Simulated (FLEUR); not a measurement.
# NaTiO2 (R-3m) in FLEUR: a series of runs, part 2 of 2

FLEUR MaX-R8.1 (later development tree). Earlier steps stand in the parts before.

## (10) Band structure, PBEsol

Changes to inp.xml since step 8:

```diff
@@ -6,3 +6,3 @@
    <calculationSetup>
-      <cutoffs Kmax="4.92" Gmax="15.3" GmaxXC="15.3" numbands="0"/>
+      <cutoffs Kmax="4.76" Gmax="14.7" GmaxXC="14.7" numbands="0"/>
       <scfLoop itmax="60" minDistance="0.00001" maxIterBroyd="15" imix="Anderson" alpha="0.05" precondParam="0.0" spinf="2.0" sdNocoIR="T"/>
@@ -13,3 +13,3 @@
       <expertModes spex="0" secvar="F"/>
-      <geometryOptimization l_f="F" forcealpha="1.0" forcemix="BFGS" epsdisp="0.0005" epsforce="0.0002"/>
+      <geometryOptimization l_f="F" forcealpha="1.0" forcemix="BFGS" epsdisp="0.00001" epsforce="0.00001"/>
       <ldaU l_linMix="F" mixParam="0.05" spinf="1.0"/>
@@ -24,3 +24,3 @@
       <xi:include xmlns:xi="http://www.w3.org/2001/XInclude" href="sym.xml"> </xi:include>
-      <bulkLattice scale="1.0196128224">
+      <bulkLattice scale="1.0">
          <bravaisMatrix>
@@ -34,3 +34,3 @@
       <species name="Titanium (Ti)" element="Ti" atomicNumber="22">
-         <mtSphere radius="1.99" gridPoints="681" logIncrement="0.017"/>
+         <mtSphere radius="2.06" gridPoints="681" logIncrement="0.017"/>
          <atomicCutoffs lmax="8" lnonsphr="8"/>
@@ -50,3 +50,3 @@
       <species name="Sodium (Na)" element="Na" atomicNumber="11">
-         <mtSphere radius="2.46" gridPoints="837" logIncrement="0.014"/>
+         <mtSphere radius="2.53" gridPoints="837" logIncrement="0.014"/>
          <atomicCutoffs lmax="10" lnonsphr="10"/>
@@ -65,3 +65,3 @@
       <species name="Oxygen (O)" element="O" atomicNumber="8">
-         <mtSphere radius="1.52" gridPoints="519" logIncrement="0.02"/>
+         <mtSphere radius="1.57" gridPoints="519" logIncrement="0.02"/>
          <atomicCutoffs lmax="8" lnonsphr="8"/>
```

crystal.txt

```
NaTiO2
&input cartesian=F /
1.5065914500  0.8698309792  5.3990454898
-1.5065914500  0.8698309792  5.3990454898
0.0000000000  -1.7396619584  5.3990454898
1.8897261246
1.0 1.0 1.0

4
22 0.5000000000  0.5000000000  0.5000000000
11 0.0000000000  0.0000000000  0.0000000000
8 0.2361963900  0.2361963900  0.2361963900
8 0.7638036100  0.7638036100  0.7638036100

&kpt div1=10 div2=10 div3=10 gamma=T /
```

inp.xml (bands)

```
<?xml version="1.0" encoding="UTF-8" standalone="no"?>
<fleurInput fleurInputVersion="0.39">
   <comment>
      NaTiO2                                                                                              
   </comment>
   <calculationSetup>
      <cutoffs Kmax="4.76" Gmax="14.7" GmaxXC="14.7" numbands="0"/>
      <scfLoop itmax="60" minDistance="0.00001" maxIterBroyd="15" imix="Anderson" alpha="0.05" precondParam="0.0" spinf="2.0" sdNocoIR="T"/>
      <coreElectrons ctail="T" frcor="F" kcrel="0" coretail_lmax="0"/>
      <xcFunctional name="PBEs" relativisticCorrections="F"/>
      <magnetism jspins="1"/>
      <soc l_soc="F" theta="0.0" phi="0.0" spav="F"/>
      <expertModes spex="0" secvar="F"/>
      <geometryOptimization l_f="F" forcealpha="1.0" forcemix="BFGS" epsdisp="0.00001" epsforce="0.00001"/>
      <ldaU l_linMix="F" mixParam="0.05" spinf="1.0"/>
   </calculationSetup>
   <cell>
      <bzIntegration valenceElectrons="33.0" mode="hist" fermiSmearingEnergy="0.00183747">
         <kPointListSelection listName="path-1"/>
         <!-- k-points included here -->
         <xi:include xmlns:xi="http://www.w3.org/2001/XInclude" href="kpts.xml"> </xi:include>
      </bzIntegration>
      <!-- symmetry operations included here -->
      <xi:include xmlns:xi="http://www.w3.org/2001/XInclude" href="sym.xml"> </xi:include>
[... 51 lines left out ...]
         <lo type="SCLO" l="1" n="2" eDeriv="2"/>
         <lo type="SCLO" l="2" n="3" eDeriv="2"/>
      </species>
   </atomSpecies>
   <atomGroups>
      <atomGroup species="Titanium (Ti)">
         <relPos label="                   1">1.000/2.000 1.000/2.000 1.000/2.000</relPos>
         <force calculate="T" relaxXYZ="TTT"/>
      </atomGroup>
      <atomGroup species="Sodium (Na)">
         <relPos label="                   2">.0000000000 .0000000000 .0000000000</relPos>
         <force calculate="T" relaxXYZ="TTT"/>
      </atomGroup>
      <atomGroup species="Oxygen (O)">
         <relPos label="                   3">.2361963900 .2361963900 .2361963900</relPos>
         <relPos label="                   4">-.2361963900 -.2361963900 -.2361963900</relPos>
         <force calculate="T" relaxXYZ="TTT"/>
      </atomGroup>
   </atomGroups>
   <output dos="F" band="T" slice="F">
      <checks vchk="F" cdinf="F"/>
      <bandDOS minEnergy="-.5*Htr" maxEnergy="0.5*Htr" sigma="0.015" storeEVData="T"/>
      <vacuumDOS vacdos="F" integ="F" star="F" nstars="0" locx1="0.0" locy1="0.0" locx2="0.0" locy2="0.0" nstm="0" tworkf="0.0"/>
      <unfoldingBand unfoldBand="F" supercellX="1" supercellY="1" supercellZ="1"/>
      <plotting iplot="0" polar="F">
         <plot TwoD="T" vec1="  1.0  0.0  0.0" vec2="  0.0  1.0  0.0" vec3="  0.0  0.0  1.0" zero="  0.0  0.0  0.0" file="plot"/>
      </plotting>
      <chargeDensitySlicing numkpt="0" minEigenval="0.0" maxEigenval="0.0" nnne="0" pallst="F"/>
      <specialOutput eonly="F"/>
      <moessbauerParams electricFieldGradient="T" isomerShift="T" coreHyperfine="T" valenceHyperfine="T"/>
      <magneticCircularDichroism mcd="F" energyLo="-10.0" energyUp="0.0"/>
   </output>
  <!-- We include the file relax.xml here to enable relaxations (see documentation) -->
  <xi:include xmlns:xi="http://www.w3.org/2001/XInclude" href="relax.xml"> <xi:fallback/> </xi:include>
</fleurInput>
```

The run is started by

```
$ inpgen -f crystal.txt -profile fastHighL
$ # inp.xml edited to the form shown
$ fleur_MPI
$ fleur_MPI   # second run, on inp.xml (bands)
```

Wall time 6.5 min (1 thread of Arm Neoverse V2, shared host); peak memory 0.13 GiB.

Results (log left out):

```yaml
Free_energy: -31705.9014 eV
Band_gap_along_the_path: none (metal or under the smearing width)
Valence_electrons_inside_the_program's_atomic_spheres: Ti 9.64; Na 8.45; O 5.07 (radii Ti 2.06, Na 2.53, O 1.57 bohr)
```

Levels at the corners of the path, in eV from the Fermi level:
```
point  band 12  band 13  band 14  band 15  band 16  band 17  band 18  band 19  band 20  band 21
    Γ    -5.93    -5.93    -4.21    -3.76    -3.76     0.16     0.16     0.79     1.92     3.01
    L    -6.34    -5.89    -5.70    -4.97    -4.56    -0.49     1.43     1.49     3.11     3.33
   B1    -6.69    -6.23    -5.52    -5.35    -4.99     0.52     0.90     1.11     3.15     3.17
    B    -6.69    -6.23    -5.52    -5.35    -4.99     0.52     0.90     1.11     3.15     3.17
    Z    -5.89    -5.89    -5.47    -3.83    -3.83     0.17     0.17     0.84     3.05     3.05
    Γ    -5.93    -5.93    -4.21    -3.76    -3.76     0.16     0.16     0.79     1.92     3.01
    X    -6.61    -6.30    -5.47    -5.38    -5.02     0.55     0.98     1.02     3.15     3.17
    Q    -6.61    -6.30    -5.47    -5.38    -5.02     0.55     0.98     1.02     3.15     3.17
    F    -6.40    -5.69    -5.58    -4.72    -4.57    -0.76     1.43     1.51     3.31     3.35
   P1    -6.43    -5.69    -5.61    -4.76    -4.56    -0.70     1.43     1.49     3.19     3.34
    Z    -5.89    -5.89    -5.47    -3.83    -3.83     0.17     0.17     0.84     3.05     3.05
    L    -6.34    -5.89    -5.70    -4.97    -4.56    -0.49     1.43     1.49     3.11     3.33
    P    -6.43    -5.69    -5.61    -4.76    -4.56    -0.70     1.43     1.49     3.19     3.34
```

Core levels (eV from the Fermi level):
| atom | levels |
| --- | --- |
| 1 Ti | 1s1/2 -4857.6, 2s1/2 -532.0, 2p1/2 -443.5, 2p3/2 -437.7 |
| 2 Na | 1s1/2 -1026.5 |
| 3 O | 1s1/2 -505.5 |
| 4 O | 1s1/2 -505.5 |

Caveat: an odd number of electrons without spin polarisation forces a metal; a magnetic or distorted state may lie lower; semilocal functionals often make such compounds metallic where correlation or magnetic order opens a gap, which also shifts bond lengths.
